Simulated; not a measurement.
The system is LaI2.

```xyz
3
Lattice="-1.9610 1.9610 6.9850 1.9610 -1.9610 6.9850 1.9610 1.9610 -6.9850" Properties=species:S:1:pos:R:3 pbc="T T T"
La    0.0000    0.0000    0.0000
I     0.0000    0.0000    8.8710
I     0.0000    0.0000    5.0991
```

* Program: an electronic-structure code
* Task: relaxation of cell and atoms
* Functional: LDA
* Potentials or basis: built-in PAW
* Cutoff: 420 eV (not typed: the program's choice for these potentials)
* k mesh: 10 × 10 × 10
* Occupations: fermi-dirac, width 0.05 eV
* Spin: no spin polarisation
* Hubbard terms: La f U = 2 eV

At the start: volume 35.81 Å³/atom.

Task: Where does the relaxation end?

Result: It ends after 6 steps and the volume is 33.81 Å³/atom (-5.6 %); space group I4/mmm (No. 139, to 0.05 Å).

The path:
```tsv
step	energy change (eV)	largest force (eV/Å)	volume (Å³)
1	0.0000	0.2256	107.44
2	-0.0362	0.1496	101.88
3	-0.0402	0.0396	101.51
4	-0.0407	0.0054	101.66
5	-0.0409	0.0021	101.44
6	-0.0399	0.0021	101.44
```

Final structure:
```
CELL_PARAMETERS angstrom
-1.92578 1.92578 6.83840
1.92578 -1.92578 6.83840
1.92578 1.92578 -6.83840
ATOMIC_POSITIONS crystal
La 0.00000 0.00000 0.00000
I 0.63593 0.63593 0.00000
I 0.36407 0.36407 0.00000
```

Caveat: the magnetic or orbital state may not be the lowest; the plane-wave basis is chosen anew once the cell has moved, so the energies of steps on either side of that aren't comparable; an odd number of electrons without spin polarisation forces a metal; a magnetic or distorted state may lie lower; U without spin polarisation on a metal has little footing; the PAW data sets come from PBE, with cores solved anew for the run's functional, which leaves a small shift of forces and pressure.

Time and hardware: the LDA+U cell relaxation behind this (3 atoms in its input) took 85 s on 2 threads of Arm Neoverse V1, with a peak memory of 0.8 GiB. Launch command: `dft run input.yaml --threads 2 --pin off --max-ram 5632MiB --backend cpu --events-out ev --progress --plain --runs-dir out`. The host was shared, so the time is rough. The program was a development build.
